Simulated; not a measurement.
Here is a calculation.

input.yaml

```yaml
crystal:
  lattice:
    - [3.747011, 0.0, 0.0]
    - [0.0, 3.747011, 0.0]
    - [0.0, 0.0, 3.607305]
  atoms:
    - { symbol: Cu, position: [0.0, 0.0, 0.0] }
    - { symbol: F, position: [0.0, 0.5, 0.0] }
    - { symbol: F, position: [0.5, 0.0, 0.0] }
hamiltonian:
  xc: r2scan
  pseudopotentials: { kind: paw }
kpoints:
  mp_grid: { grid: [7, 7, 7] }
  band_path:
    path:
      - [[0.0, 0.0, 0.0], [0.0, 0.5, 0.0], [0.5, 0.5, 0.0], [0.0, 0.0, 0.0], [0.0, 0.0, 0.5], [0.0, 0.5, 0.5], [0.5, 0.5, 0.5], [0.0, 0.0, 0.5]]
      - [[0.0, 0.5, 0.0], [0.0, 0.5, 0.5]]
      - [[0.5, 0.5, 0.0], [0.5, 0.5, 0.5]]
    npoints: 14
scf:
  occupations: { method: fermi_dirac, width: 0.05 }
  n_extra_bands: 7
output:
  forces: true
  stress: true
  eigenvalues: true
  fatbands: false
  write_density: true
  write_potential: true
  elf: true
  volumetric_format: npy
```

Potentials or basis: built-in PAW.

Run with:

```bash
$ dft run input.yaml --threads 2 --pin off --max-ram 5632MiB --backend cpu --events-out ev --progress --plain --runs-dir out
```

(1) Estimate the band gap on the k mesh.

(2) What does it give for the pressure?

Answers

(1) none (metal or under the smearing width).

(2) -3.3 GPa.

Caveat: an odd number of electrons without spin polarisation forces a metal; a magnetic or distorted state may lie lower; the run has no spin polarisation; semilocal functionals often make such compounds metallic where correlation or magnetic order opens a gap, which also shifts bond lengths; the PAW data sets come from PBE, with cores solved anew for the run's functional, which leaves a small shift of forces and pressure.

A run of the r2SCAN band structure behind this (3 atoms in its input) needed 6.7 s of wall time on 2 threads of AMD EPYC 7R43 (Zen 3), with a peak memory of 0.51 GiB. The host was shared, and the program was a development build.
